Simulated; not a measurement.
A run of the program is set up as follows.

File input.yaml:

```yaml
crystal:
  lattice:
    - [1.4954021916, 0.8633708579, 5.2541103959]
    - [-1.4954021916, 0.8633708579, 5.2541103959]
    - [0.0, -1.7267417157, 5.2541103959]
  atoms:
    - { symbol: Cr, position: [0.0, 0.0, 0.0], spin: 3.0 }
    - { symbol: Na, position: [0.5, 0.5, 0.5] }
    - { symbol: O, position: [0.73280372, 0.73280372, 0.73280372] }
    - { symbol: O, position: [0.26719628, 0.26719628, 0.26719628] }
hamiltonian:
  xc: blyp
  pseudopotentials: { kind: paw }
magnetization:
  spin_polarized: true
kpoints:
  mp_grid: { grid: [10, 10, 10] }
  band_path:
    path:
      - [[0.0, 0.0, 0.0], [0.5, 0.0, 0.0], [0.5, 0.1846680187, -0.1846680187]]
      - [[0.8153319813, 0.5, 0.1846680187], [0.5, 0.5, 0.5], [0.0, 0.0, 0.0], [0.3423340093, 0.0, -0.3423340093]]
      - [[0.6576659907, 0.3423340093, 0.0], [0.5, 0.5, 0.0], [0.6576659907, 0.6576659907, 0.1846680187], [0.5, 0.5, 0.5]]
      - [[0.5, 0.0, 0.0], [0.8153319813, 0.3423340093, 0.3423340093]]
    npoints: 14
scf:
  occupations: { method: fermi_dirac, width: 0.05 }
  n_extra_bands: 10
output:
  forces: true
  stress: true
  eigenvalues: true
  fatbands: true
  write_density: true
  write_potential: true
  elf: true
  volumetric_format: npy
```

Potentials or basis: built-in PAW.

Command:

```bash
$ dft run input.yaml --threads 2 --pin off --max-ram 5632MiB --backend cpu --events-out ev --progress --plain --runs-dir out
```

(1) What does it give for the pressure?

(2) Predict the band gap on the k mesh.

Results:

(1) 8.8 GPa.

(2) 1.24 eV, indirect (least direct gap 1.47 eV).

Caveat: the pressure holds a Pulay correction of +0.8 GPa for the finite cutoff; a cell with one magnetic atom can't hold antiferromagnetic order, which such compounds often take; the PAW data sets come from PBE, with cores solved anew for the run's functional, which leaves a small shift of forces and pressure.

A run of the BLYP band structure behind this (4 atoms in its input) took 13 s of wall time on 2 threads of Arm Neoverse V2, with a peak memory of 0.48 GiB. The host was shared, so the time is rough. The program was a development build.
